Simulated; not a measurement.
This script drives the Python package of the program (0.2.0).

The script, `al2o3.py`:
```python
"""Bulk modulus of Al2O3 from an E(V) curve."""

import dft as az
import numpy as np

vectors0 = np.array([
    [1.500843, 0.866512, 5.766714],
    [-1.500843, 0.866512, 5.766714],
    [0.0, -1.733025, 5.766714],
])
sites = [
    ("Al", (0.807061, 0.807061, 0.807061)),
    ("Al", (0.30674, 0.30674, 0.30674)),
    ("O", (0.971827, 0.971827, 0.971827)),
    ("O", (0.417876, 0.417876, 0.417876)),
    ("O", (0.193495, 0.193495, 0.193495)),
]


def make_crystal(cell):
    crystal = az.Crystal(lattice=az.Lattice.of(cell))
    for symbol, position in sites:
        crystal = crystal.atom(symbol, position)
    return crystal

# scale the volume, keep shape and fractions
volumes, energies, pressures = [], [], []
for scale in np.linspace(0.9, 1.1, 9):
    cell = vectors0 * scale ** (1 / 3)
    calc = make_crystal(cell).calculation()
    calc = calc.functional(az.Functional.R2SCAN)
    calc = calc.basis(21 * az.Ha)
    calc = calc.occupations("Fixed")
    calc = calc.kpoints(8, 8, 8)
    calc = calc.stress()
    summary = calc.run().report
    volumes.append(abs(np.linalg.det(cell)) / len(sites))
    energies.append(summary["free_energy_ev"] / len(sites))
    pressures.append(np.trace(summary["stress_gpa"]) / 3)
    print(f"V = {volumes[-1]:8.4f} A^3/atom  F = {energies[-1]:.5f} eV/atom  P = {pressures[-1]:8.3f} GPa")

# third-order Birch-Murnaghan: a cubic in V^(-2/3)
x = np.array(volumes) ** (-2 / 3)
poly = np.polynomial.Polynomial.fit(x, energies, 3).convert()
roots = poly.deriv().roots()
x0 = min((r.real for r in roots if abs(r.imag) < 1e-9 and poly.deriv(2)(r.real) > 0), key=lambda r: abs(r - x.mean()))
v0 = x0 ** -1.5
b0 = 4 / 9 * poly.deriv(2)(x0) * v0 ** (-7 / 3) * 160.21766
b1 = 4 + 2 / 3 * x0 * poly.deriv(3)(x0) / poly.deriv(2)(x0)
print(f"V0 = {v0:.4f} A^3/atom, B0 = {b0:.1f} GPa, dB/dP = {b1:.2f}")
```

It is started by `python al2o3.py`. Estimate its wall time and peak memory on 1 thread of Arm Neoverse V1, with other jobs on the host.

It took about 2.2 min, with a peak of 0.56 GiB, for 9 runs of the engine.

```console
$ python al2o3.py
V =   8.0996 A^3/atom  F = -558.87364 eV/atom  P =   31.706 GPa
V =   8.3246 A^3/atom  F = -558.91152 eV/atom  P =   22.440 GPa
V =   8.5496 A^3/atom  F = -558.93717 eV/atom  P =   14.263 GPa
V =   8.7745 A^3/atom  F = -558.95203 eV/atom  P =    7.042 GPa
V =   8.9995 A^3/atom  F = -558.95734 eV/atom  P =    0.658 GPa
V =   9.2245 A^3/atom  F = -558.95422 eV/atom  P =   -4.985 GPa
V =   9.4495 A^3/atom  F = -558.94365 eV/atom  P =   -9.977 GPa
V =   9.6745 A^3/atom  F = -558.92647 eV/atom  P =  -14.391 GPa
V =   9.8995 A^3/atom  F = -558.90347 eV/atom  P =  -18.293 GPa
V0 = 9.0245 A^3/atom, B0 = 237.2 GPa, dB/dP = 3.93
```

A third-order Birch-Murnaghan fit through the 9 points has its minimum at 9.02 Å³ an atom, 0.3 % above the typed cell, with a bulk modulus of 237 GPa and dB/dP = 3.9. From that minimum the energy rises by 83.8 meV an atom on the compressed side and 53.9 meV on the expanded side.

Notes:
- Total energies depend on the potentials; only differences at equal settings carry meaning.
- Shape and fractional positions are held along the curve, so the bulk modulus is an upper value where they are free to relax.
- Pressure is positive in compression.
- This cell is a computed structure, which may not be the phase found in nature.
